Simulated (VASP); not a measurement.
# BeS: thermal conductivity by swapped velocities (Müller-Plathe)

BeS, F-43m (no. 216), 448 atoms in the cell. PBE, reverse non-equilibrium molecular dynamics; PAW potentials S, Be (PBE set).

Ensemble: NVE with velocity swaps; Target temperature (K): 400; Forces from: machine-learned force field; Force field trained on: 32 atoms, 2x2x2 mesh.

## Input

INCAR.step1:
```
  ML_LMLFF = T
  ML_MODE = run
  IBRION = 0
  ISYM = 0
  ML_OUTBLOCK = 10
  TEBEG = 400
  TEEND = 400
  MDALGO = 3
  LANGEVIN_GAMMA = 10 10
  ISIF = 2
  NSW = 4000
  POTIM = 1.0
  RANDOM_SEED = 848719 0 0
```

INCAR.step2:
```
  ML_LMLFF = T
  ML_MODE = run
  IBRION = 0
  ISYM = 0
  ML_OUTBLOCK = 200
  TEBEG = 400
  TEEND = 400
  MDALGO = 1
  ANDERSEN_PROB = 0.0
  ISIF = 2
  NSW = 80000
  POTIM = 1.0
  RANDOM_SEED = 848719 0 0
  FMP_ACTIVE = .TRUE. .TRUE.
  FMP_DIRECTION = 3
  FMP_SNUMBER = 12
  FMP_SWAPNUM = 1
  FMP_PERIOD = 200
```

KPOINTS:
```
k-points
0
Gamma
  1 1 1
```

POSCAR.step1:
```
BeS
1.0
    9.7000000000      0.0000000000      0.0000000000
    0.0000000000      9.7000000000      0.0000000000
    0.0000000000      0.0000000000     67.9000000000
S Be
224 224
Direct
    0.1250000000      0.1250000000      0.0178571429
    0.1250000000      0.1250000000      0.0892857143
    0.1250000000      0.1250000000      0.1607142857
    0.1250000000      0.1250000000      0.2321428571
    0.1250000000      0.1250000000      0.3035714286
    0.1250000000      0.1250000000      0.3750000000
    0.1250000000      0.1250000000      0.4464285714
    0.1250000000      0.1250000000      0.5178571429
    0.1250000000      0.1250000000      0.5892857143
    0.1250000000      0.1250000000      0.6607142857
    0.1250000000      0.1250000000      0.7321428571
    0.1250000000      0.1250000000      0.8035714286
    0.1250000000      0.1250000000      0.8750000000
    0.1250000000      0.1250000000      0.9464285714
    0.1250000000      0.6250000000      0.0178571429
    0.1250000000      0.6250000000      0.0892857143
    0.1250000000      0.6250000000      0.1607142857
    0.1250000000      0.6250000000      0.2321428571
    0.1250000000      0.6250000000      0.3035714286
    0.1250000000      0.6250000000      0.3750000000
    0.1250000000      0.6250000000      0.4464285714
    0.1250000000      0.6250000000      0.5178571429
    0.1250000000      0.6250000000      0.5892857143
    0.1250000000      0.6250000000      0.6607142857
    0.1250000000      0.6250000000      0.7321428571
    0.1250000000      0.6250000000      0.8035714286
    0.1250000000      0.6250000000      0.8750000000
    0.1250000000      0.6250000000      0.9464285714
    0.6250000000      0.1250000000      0.0178571429
    0.6250000000      0.1250000000      0.0892857143
    0.6250000000      0.1250000000      0.1607142857
    0.6250000000      0.1250000000      0.2321428571
    0.6250000000      0.1250000000      0.3035714286
    0.6250000000      0.1250000000      0.3750000000
    0.6250000000      0.1250000000      0.4464285714
    0.6250000000      0.1250000000      0.5178571429
    0.6250000000      0.1250000000      0.5892857143
    0.6250000000      0.1250000000      0.6607142857
    0.6250000000      0.1250000000      0.7321428571
    0.6250000000      0.1250000000      0.8035714286
    0.6250000000      0.1250000000      0.8750000000
    0.6250000000      0.1250000000      0.9464285714
    0.6250000000      0.6250000000      0.0178571429
    0.6250000000      0.6250000000      0.0892857143
    0.6250000000      0.6250000000      0.1607142857
    0.6250000000      0.6250000000      0.2321428571
    0.6250000000      0.6250000000      0.3035714286
    0.6250000000      0.6250000000      0.3750000000
    0.6250000000      0.6250000000      0.4464285714
    0.6250000000      0.6250000000      0.5178571429
    0.6250000000      0.6250000000      0.5892857143
    0.6250000000      0.6250000000      0.6607142857
    0.6250000000      0.6250000000      0.7321428571
    0.6250000000      0.6250000000      0.8035714286
    0.6250000000      0.6250000000      0.8750000000
    0.6250000000      0.6250000000      0.9464285714
    0.1250000000      0.3750000000      0.0535714286
    0.1250000000      0.3750000000      0.1250000000
    0.1250000000      0.3750000000      0.1964285714
    0.1250000000      0.3750000000      0.2678571429
    0.1250000000      0.3750000000      0.3392857143
    0.1250000000      0.3750000000      0.4107142857
    0.1250000000      0.3750000000      0.4821428571
    0.1250000000      0.3750000000      0.5535714286
    0.1250000000      0.3750000000      0.6250000000
    0.1250000000      0.3750000000      0.6964285714
    0.1250000000      0.3750000000      0.7678571429
    0.1250000000      0.3750000000      0.8392857143
    0.1250000000      0.3750000000      0.9107142857
[... 327 lines left out ...]
    0.2500000000      0.2500000000      0.2857142857
    0.2500000000      0.2500000000      0.3571428571
    0.2500000000      0.2500000000      0.4285714286
    0.2500000000      0.2500000000      0.5000000000
    0.2500000000      0.2500000000      0.5714285714
    0.2500000000      0.2500000000      0.6428571429
    0.2500000000      0.2500000000      0.7142857143
    0.2500000000      0.2500000000      0.7857142857
    0.2500000000      0.2500000000      0.8571428571
    0.2500000000      0.2500000000      0.9285714286
    0.2500000000      0.7500000000      0.0000000000
    0.2500000000      0.7500000000      0.0714285714
    0.2500000000      0.7500000000      0.1428571429
    0.2500000000      0.7500000000      0.2142857143
    0.2500000000      0.7500000000      0.2857142857
    0.2500000000      0.7500000000      0.3571428571
    0.2500000000      0.7500000000      0.4285714286
    0.2500000000      0.7500000000      0.5000000000
    0.2500000000      0.7500000000      0.5714285714
    0.2500000000      0.7500000000      0.6428571429
    0.2500000000      0.7500000000      0.7142857143
    0.2500000000      0.7500000000      0.7857142857
    0.2500000000      0.7500000000      0.8571428571
    0.2500000000      0.7500000000      0.9285714286
    0.7500000000      0.2500000000      0.0000000000
    0.7500000000      0.2500000000      0.0714285714
    0.7500000000      0.2500000000      0.1428571429
    0.7500000000      0.2500000000      0.2142857143
    0.7500000000      0.2500000000      0.2857142857
    0.7500000000      0.2500000000      0.3571428571
    0.7500000000      0.2500000000      0.4285714286
    0.7500000000      0.2500000000      0.5000000000
    0.7500000000      0.2500000000      0.5714285714
    0.7500000000      0.2500000000      0.6428571429
    0.7500000000      0.2500000000      0.7142857143
    0.7500000000      0.2500000000      0.7857142857
    0.7500000000      0.2500000000      0.8571428571
    0.7500000000      0.2500000000      0.9285714286
    0.7500000000      0.7500000000      0.0000000000
    0.7500000000      0.7500000000      0.0714285714
    0.7500000000      0.7500000000      0.1428571429
    0.7500000000      0.7500000000      0.2142857143
    0.7500000000      0.7500000000      0.2857142857
    0.7500000000      0.7500000000      0.3571428571
    0.7500000000      0.7500000000      0.4285714286
    0.7500000000      0.7500000000      0.5000000000
    0.7500000000      0.7500000000      0.5714285714
    0.7500000000      0.7500000000      0.6428571429
    0.7500000000      0.7500000000      0.7142857143
    0.7500000000      0.7500000000      0.7857142857
    0.7500000000      0.7500000000      0.8571428571
    0.7500000000      0.7500000000      0.9285714286
```

Commands (each step's output is kept before the next begins):
```
cat potpaw_PBE.64/S/POTCAR potpaw_PBE.64/Be/POTCAR > POTCAR
cp ../ML_FF ML_FF
cp INCAR.step1 INCAR
cp POSCAR.step1 POSCAR
mpirun -np 8 vasp_std > vasp.out
cp CONTCAR POSCAR
cp ../ML_FF ML_FF
cp INCAR.step2 INCAR
mpirun -np 8 vasp_std > vasp.out
```

## Result

- Thermal conductivity (W/(m K)): 2.42
- Temperature gradient (K/Å): 2.62
- Heat flux (W/m²): 6.33e10
- Energy moved per swap (eV): 0.149
- Length of the cell (Å): 67.9
- Mean temperature (K): 399

Temperature along the cell:

| Slab | Temperature (K) | Atoms |
|---|---|---|
| 1 | 356 | 33.8 |
| 2 | 370 | 40.0 |
| 3 | 380 | 38.5 |
| 4 | 380 | 33.5 |
| 5 | 402 | 40.0 |
| 6 | 430 | 38.2 |
| 7 | 445 | 33.8 |
| 8 | 438 | 40.0 |
| 9 | 408 | 38.2 |
| 10 | 394 | 33.8 |
| 11 | 383 | 40.0 |
| 12 | 374 | 38.2 |

REPORT:
```
MDALGO =   1
         ANDERSEN_PROB =  0.00000000
           FMP_SNUMBER =   12
         FMP_DIRECTION =  3
            FMP_PERIOD =     200
           FMP_SWAPNUM =     1
            FMP_ACTIVE =  T T
               SCALING =       0
                 CNEXP =     9.000   14.000
           RANDOM_SEED =            848719                0                0

   original number of atomic DOF:       1341
   number of independent constraints:      0
   number of active DOF:                1341

========================================
         MD step No.     200
========================================

  >Mueller_Plathe_Method
   tat>        1       1   247.890
   tat>        2       2   474.219
   tat>        3       2   218.906
   tat>        4       3   327.090
   tat>        5       4    20.350
   tat>        6       5   895.662
   tat>        7       6   672.886
   tat>        8       7   597.358
   tat>        9       8   688.991
   tat>       10       8   132.944
   tat>       11       9   206.442
   tat>       12      10   751.543
   tat>       13      11   144.257
   tat>       14      12   147.047
   tat>       15       1   125.299
   tat>       16       2   688.048
[... left out ...]
   tat>       44       2   304.054
   tat>       45       2  1076.049
   tat>       46       3  1076.447
   tat>       47       4   209.467
   tat>       48       5  1363.978
   tat>       49       6   253.574
   tat>       50       7   534.771
   tat>       51       8  1370.930
   tat>       52       8   269.507
   tat>       53       9   186.171
   tat>       54      10   167.393
   tat>       55      11   133.715
   tat>       56      12   765.629
   tat>       57       1    38.320
   tat>       58       2   119.844
   tat>       59       3   122.157
   tat>       60       4   522.707
   tat>       61       5  1253.850
   tat>       62       5  1493.799
   tat>       63       6   235.974
   tat>       64       7   399.601
   tat>       65       8   953.956
   tat>       66       9    14.904
   tat>       67      10   631.092
   tat>       68
```

REPORT.step1:
```
MDALGO =   3
        LANGEVIN_GAMMA =    10.000   10.000
               SCALING =       0
                 CNEXP =     9.000   14.000
           RANDOM_SEED =            848719                0                0

   original number of atomic DOF:       1344
   number of independent constraints:      0
   number of active DOF:                1344

  Atomic velocities initialized by STEP_tb

========================================
         MD step No.      10
========================================

  >Energies
                    E_tot             E_pot             E_kin               EPS                ES
   e_b>   -0.22202469E+04   -0.22342147E+04    0.13967813E+02    0.00000000E+00    0.00000000E+00

  >Temperature
               T_sim     T_inst
   tmprt>    400.000    241.203

           RANDOM_SEED =            848719            29568                0

[... steps left out ...]

========================================
         MD step No.    4000
========================================

  >Energies
                    E_tot             E_pot             E_kin               EPS                ES
   e_b>   -0.21975657E+04   -0.22202875E+04    0.22721832E+02    0.00000000E+00    0.00000000E+00

  >Temperature
               T_sim     T_inst
   tmprt>    400.000    392.372

           RANDOM_SEED =            848719           754689               10
```

OSZICAR:
```
200 T=   411. E= -.21974661E+04 F= -.22212254E+04 E0= -.22212254E+04  EK= 0.23759E+02 SP= 0.00E+00 SK= 0.00E+00
    400 T=   404. E= -.21974720E+04 F= -.22208131E+04 E0= -.22208131E+04  EK= 0.23341E+02 SP= 0.00E+00 SK= 0.00E+00
    600 T=   368. E= -.21974622E+04 F= -.22187466E+04 E0= -.22187466E+04  EK= 0.21284E+02 SP= 0.00E+00 SK= 0.00E+00
    800 T=   392. E= -.21974713E+04 F= -.22201468E+04 E0= -.22201468E+04  EK= 0.22675E+02 SP= 0.00E+00 SK= 0.00E+00
   1000 T=   396. E= -.21974596E+04 F= -.22203412E+04 E0= -.22203412E+04  EK= 0.22882E+02 SP= 0.00E+00 SK= 0.00E+00
   1200 T=   393. E= -.21974677E+04 F= -.22201955E+04 E0= -.22201955E+04  EK= 0.22728E+02 SP= 0.00E+00 SK= 0.00E+00
   1400 T=   391. E= -.21974663E+04 F= -.22200318E+04 E0= -.22200318E+04  EK= 0.22566E+02 SP= 0.00E+00 SK= 0.00E+00
   1600 T=   404. E= -.21974717E+04 F= -.22208032E+04 E0= -.22208032E+04  EK= 0.23331E+02 SP= 0.00E+00 SK= 0.00E+00
   1800 T=   430. E= -.21974701E+04 F= -.22223078E+04 E0= -.22223078E+04  EK= 0.24838E+02 SP= 0.00E+00 SK= 0.00E+00
   2000 T=   414. E= -.21974672E+04 F= -.22213692E+04 E0= -.22213692E+04  EK= 0.23902E+02 SP= 0.00E+00 SK= 0.00E+00
[... left out ...]
  67800 T=   406. E= -.21974651E+04 F= -.22208954E+04 E0= -.22208954E+04  EK= 0.23430E+02 SP= 0.00E+00 SK= 0.00E+00
  69800 T=   388. E= -.21974606E+04 F= -.22198856E+04 E0= -.22198856E+04  EK= 0.22425E+02 SP= 0.00E+00 SK= 0.00E+00
  71800 T=   408. E= -.21974656E+04 F= -.22210300E+04 E0= -.22210300E+04  EK= 0.23564E+02 SP= 0.00E+00 SK= 0.00E+00
  73800 T=   405. E= -.21974644E+04 F= -.22208822E+04 E0= -.22208822E+04  EK= 0.23418E+02 SP= 0.00E+00 SK= 0.00E+00
  76000 T=   392. E= -.21974644E+04 F= -.22200964E+04 E0= -.22200964E+04  EK= 0.22632E+02 SP= 0.00E+00 SK= 0.00E+00
  78000 T=   397. E= -.21974677E+04 F= -.22203909E+04 E0= -.22203909E+04  EK= 0.22923E+02 SP= 0.00E+00 SK= 0.00E+00
  80000 T=   412. E= -.21974656E+04 F= -.22212943E+04 E0= -.22212943E+04  EK= 0.23829E+02 SP= 0.00E+00 SK= 0.00E+00
```

OSZICAR.step1:
```
10 T=   241. E= -.22202469E+04 F= -.22342147E+04 E0= -.22342147E+04  EK= 0.13968E+02 SP= 0.00E+00 SK= 0.00E+00
     20 T=   176. E= -.22170135E+04 F= -.22272112E+04 E0= -.22272112E+04  EK= 0.10198E+02 SP= 0.00E+00 SK= 0.00E+00
     30 T=   256. E= -.22149427E+04 F= -.22297462E+04 E0= -.22297462E+04  EK= 0.14803E+02 SP= 0.00E+00 SK= 0.00E+00
     40 T=   215. E= -.22133582E+04 F= -.22257914E+04 E0= -.22257914E+04  EK= 0.12433E+02 SP= 0.00E+00 SK= 0.00E+00
     50 T=   233. E= -.22109751E+04 F= -.22244435E+04 E0= -.22244435E+04  EK= 0.13468E+02 SP= 0.00E+00 SK= 0.00E+00
     60 T=   310. E= -.22103713E+04 F= -.22282955E+04 E0= -.22282955E+04  EK= 0.17924E+02 SP= 0.00E+00 SK= 0.00E+00
     70 T=   305. E= -.22105798E+04 F= -.22282437E+04 E0= -.22282437E+04  EK= 0.17664E+02 SP= 0.00E+00 SK= 0.00E+00
     80 T=   298. E= -.22094446E+04 F= -.22266767E+04 E0= -.22266767E+04  EK= 0.17232E+02 SP= 0.00E+00 SK= 0.00E+00
     90 T=   323. E= -.22083855E+04 F= -.22270931E+04 E0= -.22270931E+04  EK= 0.18708E+02 SP= 0.00E+00 SK= 0.00E+00
    100 T=   337. E= -.22075755E+04 F= -.22270934E+04 E0= -.22270934E+04  EK= 0.19518E+02 SP= 0.00E+00 SK= 0.00E+00
[... left out ...]
   3390 T=   398. E= -.21975850E+04 F= -.22206138E+04 E0= -.22206138E+04  EK= 0.23029E+02 SP= 0.00E+00 SK= 0.00E+00
   3490 T=   389. E= -.21971739E+04 F= -.22196927E+04 E0= -.22196927E+04  EK= 0.22519E+02 SP= 0.00E+00 SK= 0.00E+00
   3590 T=   395. E= -.21980634E+04 F= -.22209305E+04 E0= -.22209305E+04  EK= 0.22867E+02 SP= 0.00E+00 SK= 0.00E+00
   3690 T=   408. E= -.21960081E+04 F= -.22196146E+04 E0= -.22196146E+04  EK= 0.23607E+02 SP= 0.00E+00 SK= 0.00E+00
   3800 T=   411. E= -.21963922E+04 F= -.22201729E+04 E0= -.22201729E+04  EK= 0.23781E+02 SP= 0.00E+00 SK= 0.00E+00
   3900 T=   411. E= -.21956828E+04 F= -.22194673E+04 E0= -.22194673E+04  EK= 0.23784E+02 SP= 0.00E+00 SK= 0.00E+00
   4000 T=   392. E= -.21975657E+04 F= -.22202875E+04 E0= -.22202875E+04  EK= 0.22722E+02 SP= 0.00E+00 SK= 0.00E+00
```

Limits: the forces come from a machine-learned force field (ML_FF) trained on 32 atoms, 2x2x2 mesh in a run that isn't shown, not from a calculation at each step; phonons with free paths longer than the cell are missing, so the conductivity lies far below the bulk's, by a factor of ten to a hundred and more in good conductors, and single runs scatter by up to a third; cells of several lengths, 1/conductivity against 1/length, lead to the bulk value.

VASP 6.6.1 took 1195 s on 8 cores (Intel Xeon Platinum 8488C (Sapphire Rapids)), a shared host.
